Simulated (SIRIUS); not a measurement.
## Te2Pd (Merenskyite): equation of state with PBEsol

Te2Pd (Merenskyite):

```
Te Pd
1.0
     4.03650    0.00000    0.00000
    -2.01825    3.49571    0.00000
     0.00000    0.00000    5.12620
Te Pd
2 1
Direct
  0.66667 0.33333 0.75000
  0.33333 0.66667 0.25000
  0.00000 0.00000 0.00000
```

```json
{"Program": "SIRIUS 7.12.0", "Task": "equation of state", "Functional": "PBEsol", "Potentials or basis": "PseudoDojo 0.4.1 PBEsol standard (scalar relativistic)", "Cutoff": "1127 eV", "Density cutoff": "4507 eV", "k mesh": "8 × 8 × 5", "Occupations": "fermi-dirac, width 0.05 eV", "Spin": "no spin polarisation", "Libxc names": "[\"XC_GGA_X_PBE_SOL\", \"XC_GGA_C_PBE_SOL\"]", "Radial cutoff for the potentials' integrals": "6.5 bohr"}
```

```
Equilibrium volume                        : 24.82 Å³/atom
Bulk modulus at fixed shape and positions : 92 GPa
Pressure derivative of the bulk modulus   : 4.9
```

Energy against volume, from the lowest point:
```csv
volume (Å³/atom),energy (meV/atom)
22.664,63.81
23.147,36.66
23.629,17.55
24.111,5.59
24.593,0.00
25.075,0.09
25.558,5.23
```

All runs of the series together: 6.7 min on 4 threads of Intel(R) Xeon(R) Platinum 8375C CPU @ 2.90GHz (Ice Lake), on a shared host.

Caveat: this set's palladium file may shift the pressure by some GPa; the cell was scaled at fixed shape and fractional positions, which overstates the stiffness of a crystal with free parameters, most of all of layers and chains. The run has no spin-orbit coupling, so splittings on Te are missing.
